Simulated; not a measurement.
Write a Python script for the program's Python interface that makes a projected density of states of SnS, space group Cmcm. Settings: PBEsol, PAW, cutoff 550 eV, 6×6×6 k-points, fixed occupations.

```
Sn S
1.0
     2.07400   -5.74000    0.00000
     2.07400    5.74000    0.00000
     0.00000    0.00000    4.17700
Sn S
2 2
Direct
  0.88000 0.12000 0.25000
  0.12000 0.88000 0.75000
  0.65100 0.34900 0.25000
  0.34900 0.65100 0.75000
```

`sns.py`
```python
"""Projected density of states of SnS."""

import dft
import numpy as np

vectors = np.array([
    [2.074, -5.74, 0.0],
    [2.074, 5.74, 0.0],
    [0.0, 0.0, 4.177],
])
cell = (
    dft.Lattice.of(vectors)
    .atom("Sn", [0.88, 0.12, 0.25])
    .atom("Sn", [0.12, 0.88, 0.75])
    .atom("S", [0.651, 0.349, 0.25])
    .atom("S", [0.349, 0.651, 0.75])
)

base = (
    cell.calculation()
    .functional(dft.Functional.PBESOL)
    .basis(550)
    .kpoints(6)
    .occupations(dft.OccupationsMethod.FIXED)
    .scf(extra_bands=14)
    .density_of_states(projected=True, method="smearing", broadening_width=0.15, energy_step=0.1)
)
outcome = base.run(threads=1, pin="off")
r = outcome.report

dos = outcome.density_of_states()
energy = np.asarray(dos.energies_ev) - dos.fermi_ev
curves = {}
for site in outcome.projected_density_of_states().sites:
    for shell in site.shells:
        weight = sum(np.sum(curve.g_bin_mean_per_ev, axis=0) for curve in shell.curves)
        name = f"{site.species} {shell.label}"
        curves[name] = curves.get(name, 0) + weight

print("E-EF   " + " ".join(f"{name:>8s}" for name in curves))
for e in np.arange(-6, 6 + 0.1, 1.0):
    print(f"{e:5.1f}  " + " ".join(f"{np.interp(e, energy, g):8.3f}" for g in curves.values()))
```

Output of `python sns.py`:
```text
E-EF      Sn 5S    Sn 5P    Sn 4D     S 3S     S 3P
 -6.0     0.769    0.062    0.001    0.117    0.352
 -5.0     0.077    0.108    0.000    0.030    0.187
 -4.0     0.025    0.460    0.002    0.015    0.779
 -3.0     0.117    0.826    0.004    0.034    1.822
 -2.0     0.170    0.491    0.006    0.016    2.593
 -1.0     0.404    0.445    0.002    0.040    1.390
  0.0     0.064    0.026    0.000    0.002    0.116
  1.0     0.032    0.291    0.000    0.048    0.058
  2.0     0.109    1.959    0.002    0.190    0.518
  3.0     0.098    1.775    0.001    0.064    0.683
  4.0     0.046    1.321    0.001    0.027    0.547
  5.0     0.030    1.120    0.000    0.042    0.389
  6.0     0.006    0.741    0.000    0.015    0.320
```

Semilocal gaps usually lie well under measured ones. Under fixed occupations the level called the Fermi level is the highest filled one on the SCF mesh; off the mesh a filled band can lie a little above it. Of the deposited cell: it was measured well above room temperature. This is a high-temperature or high-pressure form, not the ambient phase. The crystal has a gap of about 0.61 eV on the mesh; any density of states at or just above the Fermi level is the tail of the broadening. The structure is a deposited one; some such entries were measured under pressure or heat, so a shift against it needn't be the functional's error alone. Curves are summed over the cell's atoms. Only shells that the potentials hold have channels, so projections don't add up to the total, least of all where a shell is missing (p of most metals); heights and places of peaks move with the mesh. The density of states is complete only as far up as bands were computed. The whole script took 11 s on 1 thread of Intel(R) Xeon(R) Processor @ 2.30GHz, on a shared host, peak memory 0.67 GiB.
